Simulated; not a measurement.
**SiO2: random displacements**

The task, for SiO2: compute energies and forces of randomly disturbed cells.

The COD cell was measured well above room temperature, so it is larger than a cold one.

Program: an electronic-structure code. Level of theory: DFT PBE, scalar-relativistic, plane waves, PAW. These are calculated values, not measurements.

3 further runs of the same task are left out: 3 set aside as unsound or not needed. Runs told in other sessions of the task aren't counted.

## 1. The structure to begin with

The structure is hexagonal, space group P6_222 (No. 180). The conventional cell has a = 5.105 Å, b = 5.105 Å, c = 5.585 Å, α = 90.00°, β = 90.00°, γ = 120.00°. Around Si (site symmetry 222) lie 4 O at 1.62 Å. Around O (site symmetry 2) lie 2 Si at 1.62 Å.

Structure file:

```cif
data_structure
_symmetry_space_group_name_H-M 'P 1'
_symmetry_Int_Tables_number 1
_cell_length_a 5.1049
_cell_length_b 5.1049
_cell_length_c 5.5847
_cell_angle_alpha 90.000
_cell_angle_beta 90.000
_cell_angle_gamma 120.000
_cell_volume 126.04
loop_
_atom_site_label
_atom_site_type_symbol
_atom_site_fract_x
_atom_site_fract_y
_atom_site_fract_z
_atom_site_occupancy
Si1 Si 0.50000 0.00000 0.00000 1
Si2 Si 0.50000 0.50000 0.33333 1
Si3 Si 0.00000 0.50000 0.66667 1
O1 O 0.41593 0.20796 0.16667 1
O2 O 0.20796 0.41593 0.50000 1
O3 O 0.79204 0.20796 0.83333 1
O4 O 0.58407 0.79204 0.16667 1
O5 O 0.79204 0.58407 0.50000 1
O6 O 0.20796 0.79204 0.83333 1
```

This cell was relaxed beforehand with the same method: volume 14.00 Å³/atom, gap on the mesh 5.55 eV.

## 2. The reference cell

Reference values: F = -5322.1924 eV; pressure 0.03 GPa; largest force 0.003 eV/Å; gap on the mesh 5.55 eV. It was computed beforehand with the settings of the runs below.

## 3. Setting up random displacements

All atoms are moved at random with no net shift, in some cells together with a random strain.

## 4. rms move = 0.534 Å

Contents of input.yaml:

```yaml
crystal:
  lattice:
    - [5.1958952602, -0.1411940851, 0.0576663463]
    - [-2.7202252946, 4.4008416291, -0.0537725575]
    - [0.063086188, -0.0315040906, 5.5576635549]
  atoms:
    - { symbol: Si, position: [0.5967612147, 0.0843315805, 0.0627417555] }
    - { symbol: Si, position: [0.4705542501, 0.555280144, 0.3368826625] }
    - { symbol: Si, position: [-0.0335965247, 0.4756120372, 0.6189840188] }
    - { symbol: O, position: [0.3652864118, 0.1244105373, 0.2034592104] }
    - { symbol: O, position: [0.2689349917, 0.4965927073, 0.4521725913] }
    - { symbol: O, position: [0.9123113685, 0.2810303431, 0.7658198118] }
    - { symbol: O, position: [0.5440985047, 0.7610506532, 0.2275770748] }
    - { symbol: O, position: [0.8518564024, 0.5219189135, 0.4669071263] }
    - { symbol: O, position: [0.0237933809, 0.6997730838, 0.8654557487] }
basis:
  ecutwfc: 420
kpoints:
  mp_grid: { grid: [6, 6, 4] }
hamiltonian:
  xc: pbe
scf:
  occupations: { method: gaussian, width: 0.05 }
output:
  forces: true
  stress: true
  eigenvalues: true
```

Run with:

```sh
dft run input.yaml --threads 2 --pin off --max-ram 5120MiB --backend cpu --events-out ev --progress --plain --runs-dir out
```

What it wrote, cut to the lines that bear on the results:

```text
Warning: RAYON_NUM_THREADS=2 ignored (pool sized by the plan → 2); use --threads N
[...]
Pseudopotentials: kind: paw
Pseudopotential: Si, paw, valence charge 4, recommended cutoff 420 eV (normal), Si.paw
Pseudopotential: O, paw, valence charge 6, recommended cutoff 420 eV (normal), O.paw
Functional definition: PBE
[...]
Crystal: 9 atoms, lattice volume = 124.929 Å³
Basis set: ecut = 420 eV, 2457 PW (Γ), exchange–correlation on 72×72×80 points (8 copies of the dense FFT grid, shifted against one another)
Bands: 33, of which v1, the nominal top of the filled ones, is band 24 counted from 1 (23 counted from 0)
Symmetry: 1 space group operations
Space group: P1 (ITA 1), of the structure as read, at distance tolerance 5.0e-5 Å
k-points: 76 of 144 (time reversal used)
[...]
SCF iter   1: F=—  HF=-5268.459621 eV  |F-HF|=—  |Δ(HF+E_count)|=         —  Δρ=2.40e-2  dr2=5.78e-1  ethr=1.77e-3  ⟨swp⟩=7.0  Hψ=14351  notcnv=0  defer=72
[...]
SCF iter  12: F=-5268.466522 eV  HF=-5268.466522 eV  |F-HF|=3.27e-9  |Δ(HF+E_count)|=   2.74e-9  Δρ=3.43e-6  dr2=1.06e-8  ethr=2.08e-10  ⟨swp⟩=12.2  Hψ=11807  notcnv=0
[...]
SCF converged after 12 iterations
Free energy (F): -5268.466522 eV
[...]
E sigma→0 (E₀):  -5268.463676 eV
Entropy (-TS):   -0.005694 eV (-0.633 meV/atom)
Fermi energy:    4.158516 eV
[...]
--- Forces (eV/Å), atoms counted from 1 ---
  atom   1  Si     1.85646767    -1.46706447    -2.90451838
  atom   2  Si    73.87813908   -49.48152030     0.15071844
  atom   3  Si    31.48860184    19.71795768    18.91874510
  atom   4  O     -2.60995752     3.72085721     1.63444080
  atom   5  O    -59.98600287   -19.85752983    48.45526724
  atom   6  O      8.50767283   -37.86330856    31.61954906
  atom   7  O     -8.77887942    68.56426835   -49.74386167
  atom   8  O    -45.15492771    12.65073790   -49.25973525
[...]
--- Stress (GPa, compression-positive) ---
      108.765689     -17.030703      10.212318
      -17.030678     124.113447    -112.217421
       10.212276    -112.217426     160.609691
  P = ⅓ Tr σ = 131.1629 GPa (1311.629 kbar)
--- Band table (eV; the first three rows and the last of 76) ---
[...]
```

Run time: 13 s. Hardware: 2 threads of Intel Xeon at 2.60GHz (Ice Lake), shared host; peak memory 0.52 GiB.

## 5. Changing settings: mp_grid.grid [9, 9, 6], occupations.width 0.1

input.yaml: that of step 4 with these lines changed.

```diff
@@ -18,3 +18,3 @@
 kpoints:
-  mp_grid: { grid: [6, 6, 4] }
+  mp_grid: { grid: [9, 9, 6] }
 hamiltonian:
@@ -22,6 +22,6 @@
 scf:
-  occupations: { method: gaussian, width: 0.05 }
+  occupations: { method: gaussian, width: 0.1 }
 output:
   forces: true
+  eigenvalues: true
   stress: true
-  eigenvalues: true
```

Run with:

```sh
dft run input.yaml --threads 2 --pin off --max-ram 5120MiB --backend cpu --events-out ev --progress --plain --runs-dir out
```

What it wrote, cut to the lines that bear on the results:

```text
Warning: RAYON_NUM_THREADS=2 ignored (pool sized by the plan → 2); use --threads N
[...]
[... 4 set-up lines as earlier in the session ...]
[...]
Crystal: 9 atoms, lattice volume = 124.929 Å³
Basis set: ecut = 420 eV, 2457 PW (Γ), exchange–correlation on 72×72×80 points (8 copies of the dense FFT grid, shifted against one another)
Bands: 33, of which v1, the nominal top of the filled ones, is band 24 counted from 1 (23 counted from 0)
[... 2 set-up lines as earlier in the session ...]
k-points: 244 of 486 (time reversal used)
[...]
SCF converged after 12 iterations
Free energy (F): -5268.475391 eV
[...]
E sigma→0 (E₀):  -5268.464142 eV
Entropy (-TS):   -0.022499 eV (-2.500 meV/atom)
Fermi energy:    4.165354 eV
[...]
--- Forces (eV/Å), atoms counted from 1 ---
  atom   1  Si     1.86332907    -1.46306566    -2.87721083
  atom   2  Si    73.87775022   -49.48464861     0.14565914
  atom   3  Si    31.48119598    19.72913594    18.91372954
  atom   4  O     -2.62071088     3.71581101     1.63775307
  atom   5  O    -59.98883909   -19.85753571    48.46151835
  atom   6  O      8.53392690   -37.85146397    31.60849027
  atom   7  O     -8.77851774    68.55464718   -49.73847686
  atom   8  O    -45.15522027    12.64793110   -49.25689393
[...]
--- Stress (GPa, compression-positive) ---
      108.842089     -17.015052      10.199294
      -17.015022     124.129048    -112.281608
       10.199250    -112.281613     160.676421
  P = ⅓ Tr σ = 131.2159 GPa (1312.159 kbar)
--- Band table (eV; the first three rows and the last of 244) ---
[...]
```

Wall time 42 s (2 threads of Intel Xeon at 2.60GHz (Ice Lake), shared host); peak memory 0.95 GiB.

```tsv
run	ending	energy change	pressure (GPa)	gap (eV)	force (eV/Å)	cycles	time
step 4	converged	0	131.2	0.00	88.92	12	13 s
variant	converged	-0.1 meV/atom (σ→0)	131.2	0.00	88.92	12	42 s
```

Changing the k-point mesh and smearing hardly moves the energy: -0.1 meV/atom. Cost: 42 s against 13 s.

## 6. Point rms move = 0.054 Å

Contents of input.yaml:

```yaml
crystal:
  lattice:
    - [5.5950253439, 0.2594832566, -0.1791617666]
    - [-2.5727935798, 4.445211543, 0.2782773836]
    - [-0.1960005031, 0.2383664146, 5.0422862438]
  atoms:
    - { symbol: Si, position: [0.4935216386, -0.0018946616, 0.0095630534] }
    - { symbol: Si, position: [0.506348163, 0.5060759125, 0.331003778] }
    - { symbol: Si, position: [0.0032439844, 0.4981737943, 0.6593988396] }
    - { symbol: O, position: [0.4203792881, 0.204331795, 0.1663145492] }
    - { symbol: O, position: [0.1902353775, 0.4065639386, 0.5046407249] }
    - { symbol: O, position: [0.7831862751, 0.205886738, 0.8300821561] }
    - { symbol: O, position: [0.5983833859, 0.7994044196, 0.1654830476] }
    - { symbol: O, position: [0.7888924188, 0.5882476173, 0.4939592222] }
    - { symbol: O, position: [0.2158094687, 0.7932104461, 0.8395546289] }
basis:
  ecutwfc: 420
kpoints:
  mp_grid: { grid: [6, 6, 4] }
hamiltonian:
  xc: pbe
scf:
  occupations: { method: gaussian, width: 0.05 }
output:
  forces: true
  stress: true
  eigenvalues: true
```

Run with:

```sh
dft run input.yaml --threads 2 --pin off --max-ram 5120MiB --backend cpu --events-out ev --progress --plain --runs-dir out
```

What it wrote, cut to the lines that bear on the results:

```text
[...]
SCF converged after 7 iterations
Free energy (F): -5319.833580 eV
[...]
E sigma→0 (E₀):  -5319.833580 eV
Fermi energy:    4.068385 eV
[...]
--- Forces (eV/Å), atoms counted from 1 ---
  atom   1  Si    -1.67128787     2.64243951    -4.91963973
  atom   2  Si    -0.34248546    -5.31893168     3.05726491
  atom   3  Si    -0.14762399     0.89627615     2.02523688
  atom   4  O     -0.87226733     1.91280810     1.51059774
  atom   5  O      3.14395163     0.92610042    -1.97723139
  atom   6  O     -0.86828446    -0.72006849     1.11955269
  atom   7  O      0.93001280     0.49940773     0.10548616
  atom   8  O     -0.23353917     0.08773383    -0.25393572
[...]
--- Stress (GPa, compression-positive) ---
       -8.955202     -14.737927      10.256573
      -14.737927      -0.868141     -12.567716
       10.256571     -12.567717       4.348203
  P = ⅓ Tr σ = -1.8250 GPa (-18.250 kbar)
--- Band table (eV; the first three rows and the last of 76) ---
[...]
```

Run time: 9.6 s. Hardware: 2 threads of Intel Xeon at 2.60GHz (Ice Lake), shared host; peak memory 0.53 GiB.

## 7. Changing settings: xc revpbe

input.yaml: that of step 6 with these lines changed.

```diff
@@ -20,3 +20,3 @@
 hamiltonian:
-  xc: pbe
+  xc: revpbe
 scf:
@@ -25,3 +25,3 @@
   forces: true
+  eigenvalues: true
   stress: true
-  eigenvalues: true
```

Run with:

```sh
dft run input.yaml --threads 2 --pin off --max-ram 5120MiB --backend cpu --events-out ev --progress --plain --runs-dir out
```

What it wrote, cut to the lines that bear on the results:

```text
Warning: RAYON_NUM_THREADS=2 ignored (pool sized by the plan → 2); use --threads N
[...]
[... 3 set-up lines as earlier in the session ...]
Functional definition: revPBE
[...]
Crystal: 9 atoms, lattice volume = 128.342 Å³
Basis set: ecut = 420 eV, 2519 PW (Γ), exchange–correlation on 80×72×72 points (8 copies of the dense FFT grid, shifted against one another)
Bands: 33, of which v1, the nominal top of the filled ones, is band 24 counted from 1 (23 counted from 0)
[... 2 set-up lines as earlier in the session ...]
k-points: 76 of 144 (time reversal used)
[...]
SCF iter   7: F=-5334.182899 eV  HF=-5334.182899 eV  |F-HF|=6.68e-8  |Δ(HF+E_count)|=   1.30e-7  Δρ=7.44e-6  dr2=4.67e-8  ethr=2.08e-10  ⟨swp⟩=11.3  Hψ=12999  notcnv=0
[...]
SCF converged after 7 iterations
Free energy (F): -5334.182899 eV
[...]
E sigma→0 (E₀):  -5334.182899 eV
Fermi energy:    4.264772 eV
[...]
--- Forces (eV/Å), atoms counted from 1 ---
  atom   1  Si    -1.69969410     2.67115232    -4.97268691
  atom   2  Si    -0.37572200    -5.39284766     3.10375617
  atom   3  Si    -0.13194212     0.92208691     2.04817978
  atom   4  O     -0.94924102     1.90098099     1.53144167
  atom   5  O      3.19761975     0.86635401    -2.01859164
  atom   6  O     -0.82712241    -0.77158197     1.13465311
  atom   7  O      1.02855844     0.55230466     0.10115576
  atom   8  O     -0.24226309     0.16689302    -0.25290505
[...]
--- Stress (GPa, compression-positive) ---
       -6.717961     -14.853610      10.374822
      -14.853609       1.407034     -12.681283
       10.374819     -12.681284       6.390276
  P = ⅓ Tr σ = 0.3598 GPa (3.598 kbar)
--- Band table (eV; the first three rows and the last of 76) ---
[...]
```

Wall time 10 s (2 threads of Intel Xeon at 2.60GHz (Ice Lake), shared host); peak memory 0.52 GiB.

```tsv
run	ending	energy change	pressure (GPa)	gap (eV)	force (eV/Å)	cycles	time
step 6	converged	-	-1.8	4.29	6.14	7	9.6 s
variant	converged	not comparable	0.4	4.44	6.23	7	10 s
```

A change of functional puts the total energy on another scale; the pressure goes from -1.8 to 0.4 GPa, the gap on the mesh goes from 4.29 to 4.44 eV and the largest force goes from 6.14 to 6.23 eV/Å. At this fixed cell a higher pressure means that this functional prefers a larger volume than the reference.

## 8. At rms move = 0.104 Å

Contents of input.yaml:

```yaml
crystal:
  lattice:
    - [5.4328662555, 0.0958628266, 0.2901712589]
    - [-2.6334134846, 4.5216658521, -1.27561e-05]
    - [0.3174433576, 0.1832598941, 5.7389932461]
  atoms:
    - { symbol: Si, position: [0.5024355631, 0.0077940847, 0.0117704339] }
    - { symbol: Si, position: [0.4865800661, 0.4944804639, 0.3435288624] }
    - { symbol: Si, position: [0.0114040793, 0.5096970232, 0.6647471329] }
    - { symbol: O, position: [0.3849350756, 0.1977685507, 0.156781505] }
    - { symbol: O, position: [0.1995092554, 0.4165069346, 0.4941193905] }
    - { symbol: O, position: [0.8218966012, 0.2078298979, 0.8239708218] }
    - { symbol: O, position: [0.5956894425, 0.8053573194, 0.1608392622] }
    - { symbol: O, position: [0.7707337202, 0.5578968691, 0.5109423462] }
    - { symbol: O, position: [0.2268161965, 0.8026688565, 0.8333002451] }
basis:
  ecutwfc: 420
kpoints:
  mp_grid: { grid: [6, 6, 4] }
hamiltonian:
  xc: pbe
scf:
  occupations: { method: gaussian, width: 0.05 }
output:
  forces: true
  stress: true
  eigenvalues: true
```

Run with:

```sh
dft run input.yaml --threads 2 --pin off --max-ram 5120MiB --backend cpu --events-out ev --progress --plain --runs-dir out
```

What it wrote, cut to the lines that bear on the results:

```text
Warning: RAYON_NUM_THREADS=2 ignored (pool sized by the plan → 2); use --threads N
[...]
[... 4 set-up lines as earlier in the session ...]
[...]
Crystal: 9 atoms, lattice volume = 141.874 Å³
Basis set: ecut = 420 eV, 2767 PW (Γ), exchange–correlation on 80×72×80 points (8 copies of the dense FFT grid, shifted against one another)
Bands: 33, of which v1, the nominal top of the filled ones, is band 24 counted from 1 (23 counted from 0)
[... 1 set-up line as earlier in the session ...]
Space group: P1 (ITA 1), of the structure as read, at distance tolerance 5.2e-5 Å
k-points: 76 of 144 (time reversal used)
[...]
SCF iter   7: F=-5319.552769 eV  HF=-5319.552769 eV  |F-HF|=1.16e-8  |Δ(HF+E_count)|=   3.06e-7  Δρ=6.44e-6  dr2=4.52e-8  ethr=2.08e-10  ⟨swp⟩=10.6  Hψ=12003  notcnv=0
[...]
SCF converged after 7 iterations
Free energy (F): -5319.552769 eV
[...]
E sigma→0 (E₀):  -5319.552769 eV
Fermi energy:    2.861847 eV
[...]
--- Forces (eV/Å), atoms counted from 1 ---
  atom   1  Si     0.94533116    -1.15618398    -3.31681130
  atom   2  Si     3.82430018     1.07511788    -2.17735206
  atom   3  Si    -2.57229330     1.80313185     1.73459175
  atom   4  O      0.32779252     2.22668413     1.93330415
  atom   5  O      0.12403261    -0.03149586    -0.24798927
  atom   6  O     -2.30335986    -1.14275285     2.03034620
  atom   7  O     -0.25717762    -1.59805312     1.24978846
  atom   8  O     -0.63577126    -0.40712692    -0.84991915
[...]
--- Stress (GPa, compression-positive) ---
      -14.514966      -4.770657     -14.396481
       -4.770662     -15.433665      -6.425288
      -14.396481      -6.425289     -13.754863
  P = ⅓ Tr σ = -14.5678 GPa (-145.678 kbar)
--- Band table (eV; the first three rows and the last of 76) ---
[...]
```

Run time: 10 s. Hardware: 2 threads of Intel Xeon at 2.60GHz (Ice Lake), shared host; peak memory 0.55 GiB.

## 9. Point rms move = 0.169 Å

Contents of input.yaml:

```yaml
crystal:
  lattice:
    - [4.9771094961, -0.0981815512, 0.0849036565]
    - [-2.5735824655, 4.5907935066, -0.0357004756]
    - [0.09288343, 0.0085284874, 5.383196396]
  atoms:
    - { symbol: Si, position: [0.477742318, -0.0021610269, -0.022581161] }
    - { symbol: Si, position: [0.5395172577, 0.5109884932, 0.3368205692] }
    - { symbol: Si, position: [-0.0167021481, 0.4536207733, 0.6954195498] }
    - { symbol: O, position: [0.4274542126, 0.1933746869, 0.171174063] }
    - { symbol: O, position: [0.1708786951, 0.4080802351, 0.5085790102] }
    - { symbol: O, position: [0.8068965717, 0.2241257399, 0.8107694222] }
    - { symbol: O, position: [0.6236929708, 0.8221932502, 0.1585316087] }
    - { symbol: O, position: [0.7759728614, 0.593936941, 0.5089319184] }
    - { symbol: O, position: [0.1945472608, 0.7958409073, 0.8323550196] }
basis:
  ecutwfc: 420
kpoints:
  mp_grid: { grid: [6, 6, 4] }
hamiltonian:
  xc: pbe
scf:
  occupations: { method: gaussian, width: 0.05 }
output:
  forces: true
  stress: true
  eigenvalues: true
```

Run with:

```sh
dft run input.yaml --threads 2 --pin off --max-ram 5120MiB --backend cpu --events-out ev --progress --plain --runs-dir out
```

What it wrote, cut to the lines that bear on the results:

```text
[...]
SCF converged after 7 iterations
Free energy (F): -5313.264141 eV
[...]
E sigma→0 (E₀):  -5313.264141 eV
Fermi energy:    4.730638 eV
[...]
--- Forces (eV/Å), atoms counted from 1 ---
  atom   1  Si     5.71538612    -0.38059698     3.94239299
  atom   2  Si   -11.13511491    -2.10734200    -8.28740848
  atom   3  Si     2.85825528    35.76924136   -16.81981486
  atom   4  O     -1.65696648     3.47402492     1.85748661
  atom   5  O      8.88626467    -0.06978825    -7.36716284
  atom   6  O    -10.87841948   -32.51162499    20.66488845
  atom   7  O     -0.80751894    -1.90531512    -0.25680250
  atom   8  O      9.16047724     1.38245966     8.59845824
[...]
--- Stress (GPa, compression-positive) ---
       18.230520      19.851795      -6.838076
       19.851821      36.688003     -14.709820
       -6.838078     -14.709832      31.720313
  P = ⅓ Tr σ = 28.8796 GPa (288.796 kbar)
--- Band table (eV; the first three rows and the last of 76) ---
[...]
```

Wall time 8.9 s (2 threads of Intel Xeon at 2.60GHz (Ice Lake), shared host); peak memory 0.51 GiB.

## 10. Changing settings: ecutrho_ratio 4, n_extra_bands 8

input.yaml: that of step 9 with these lines changed.

```diff
@@ -17,2 +17,3 @@
   ecutwfc: 420
+  ecutrho_ratio: 4
 kpoints:
@@ -23,5 +24,6 @@
   occupations: { method: gaussian, width: 0.05 }
+  n_extra_bands: 8
 output:
   forces: true
+  eigenvalues: true
   stress: true
-  eigenvalues: true
```

Run with:

```sh
dft run input.yaml --threads 2 --pin off --max-ram 5120MiB --backend cpu --events-out ev --progress --plain --runs-dir out
```

What it wrote, cut to the lines that bear on the results:

```text
Warning: RAYON_NUM_THREADS=2 ignored (pool sized by the plan → 2); use --threads N
scf.n_extra_bands = 8 over 24 filled bands (N_el = 48.0): the run solves 32 bands
[...]
[... 4 set-up lines as earlier in the session ...]
[...]
Crystal: 9 atoms, lattice volume = 121.604 Å³
Basis set: ecut = 420 eV, 2379 PW (Γ), exchange–correlation on 72×72×72 points (8 copies of the dense FFT grid, shifted against one another)
Bands: 32, of which v1, the nominal top of the filled ones, is band 24 counted from 1 (23 counted from 0)
[... 2 set-up lines as earlier in the session ...]
k-points: 76 of 144 (time reversal used)
[...]
SCF iter   7: F=-5313.264141 eV  HF=-5313.264141 eV  |F-HF|=3.34e-8  |Δ(HF+E_count)|=   2.25e-7  Δρ=7.97e-6  dr2=6.80e-8  ethr=2.08e-10  ⟨swp⟩=12.2  Hψ=12668  notcnv=0
[...]
SCF converged after 7 iterations
Free energy (F): -5313.264141 eV
[...]
E sigma→0 (E₀):  -5313.264141 eV
Fermi energy:    4.730643 eV
[...]
--- Forces (eV/Å), atoms counted from 1 ---
  atom   1  Si     5.71540657    -0.38056372     3.94239525
  atom   2  Si   -11.13516384    -2.10736493    -8.28744565
  atom   3  Si     2.85825504    35.76934206   -16.81984544
  atom   4  O     -1.65697550     3.47404141     1.85750065
  atom   5  O      8.88632347    -0.06979608    -7.36722155
  atom   6  O    -10.87845318   -32.51175726    20.66496593
  atom   7  O     -0.80750704    -1.90531773    -0.25679229
  atom   8  O      9.16050860     1.38248628     8.59849254
[...]
--- Stress (GPa, compression-positive) ---
       18.230678      19.851863      -6.838015
       19.851889      36.688232     -14.709865
       -6.838018     -14.709876      31.720499
  P = ⅓ Tr σ = 28.8798 GPa (288.798 kbar)
--- Band table (eV; the first three rows and the last of 76) ---
[...]
```

Run time: 8.9 s. Hardware: 2 threads of Intel Xeon at 2.60GHz (Ice Lake), shared host; peak memory 0.51 GiB.

```tsv
run	ending	energy change	pressure (GPa)	gap (eV)	force (eV/Å)	cycles	time
step 9	converged	0	28.9	4.73	40.03	7	8.9 s
variant	converged	0.0 meV/atom	28.9	4.73	40.03	7	8.9 s
```

Energy and cycle count are those of the reference, so the change (band count) left the result and the number of cycles as they were.

[end of part 1 of 2]
